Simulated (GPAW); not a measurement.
Wanted: an ASE script for a GPAW 26.7.0 run.

* Task: relaxation of the atoms
* Functional: PBE
* Potentials or basis: GPAW PAW data sets (gpaw-data 1.2.1)
* Cutoff: 600 eV
* Basis: pw
* k mesh: 7 × 7 × 7
* Occupations: fermi-dirac, width 0.05 eV
* Spin: no spin polarisation
* Maxiter: 150
* Optimizer: BFGS
* Fmax: 0.02 eV/Å
* Max steps: 60
* Convergence: density=1e-05 forces=0.0001

The structure of KBr lies in KBr.xyz:

```xyz
2
Lattice="0.0000000000 3.3000000000 3.3000000000 3.3000000000 0.0000000000 3.3000000000 3.3000000000 3.3000000000 0.0000000000" Properties=species:S:1:pos:R:3 pbc="T T T"
Br     3.3000000000      3.3000000000      3.3000000000
K      0.0000000000      0.0000000000      0.0000000000
```

These files were run (other wordings do the same):

run.py

```python
from ase.io import read, write
from ase.optimize import BFGS
from gpaw import GPAW, PW

atoms = read('KBr.xyz')

calc = GPAW(mode=PW(600),
            xc='PBE',
            kpts={'size': (7, 7, 7), 'gamma': True},
            occupations={'name': 'fermi-dirac', 'width': 0.05},
            nbands=16,
            convergence={'density': 1e-05, 'forces': 0.0001},
            maxiter=150,
            txt='gpaw.txt')
atoms.calc = calc
opt = BFGS(atoms, trajectory='relax.traj', logfile='-')
done = opt.run(fmax=0.02, steps=60)
calc.write('gs.gpw')
write('result.traj', atoms)
print('Converged:', done)
print('Cell:', atoms.cell.cellpar().round(4))
print('Volume:', round(atoms.get_volume(), 4))
print(atoms.get_scaled_positions().round(5))
```

Potentials or basis: GPAW PAW data sets (gpaw-data 1.2.1), pw.

Launch:

```bash
$ OMP_NUM_THREADS=1 python run.py
```

Results of the run:

| Property | Result |
| --- | --- |
| Band gap on the k mesh | 4.44 eV, direct |

Caveat: the density grid can change from cell to cell, which puts small steps into energies and stress; the relaxation stopped at its first step, so nothing moved; the real-space grid changes only in steps as the cell moves; an odd mesh through Γ misses points on the zone boundary, where band edges often lie.

Wall time 12 s on 1 thread of Arm Neoverse V2 (shared host), peak memory 0.17 GiB.
